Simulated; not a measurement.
Pb:

```xyz
1
Lattice="0.0000 2.4750 2.4750 2.4750 0.0000 2.4750 2.4750 2.4750 0.0000" Properties=species:S:1:pos:R:3 pbc="T T T"
Pb    0.0000    0.0000    0.0000
```

Program: an electronic-structure code. Alike in all runs: task band structure; cell as given; cutoff (eV) 154; smearing fermi-dirac 0.05 eV; basis error allowed 0.001 eV/atom.

Q: Order these runs on this cell by their pressure, lowest first.
A. level r2SCAN; potentials or basis all-electron LAPW, scalar-relativistic; spin off; k mesh 9 × 9 × 9
B. level LDA; potentials or basis all-electron LAPW, relativistic spinors; spin SOC, no magnetisation; k mesh 7 × 7 × 7
C. level BLYP; potentials or basis all-electron LAPW, scalar-relativistic; spin off; k mesh 9 × 9 × 9
D. level PBE; potentials or basis all-electron LAPW, relativistic spinors; spin SOC, no magnetisation; k mesh 7 × 7 × 7

A: B (-1.7 GPa), A (1.1 GPa), D (2.8 GPa), C (5.9 GPa).

Caveats: the k mesh is thin for a metal, which can move the energy by tens of meV per atom (some runs).

Not every run made on this cell is shown here.

Run times: 4 timed runs behind this took 4.6 to 61 s of wall time each, on one thread of various Arm Neoverse processors. Of these: BLYP band structure, 4.6 s; PBE band structure with spin-orbit coupling, 61 s. Each time covers all that its run computed. The hosts were shared, so the times are rough. The program was a development build.
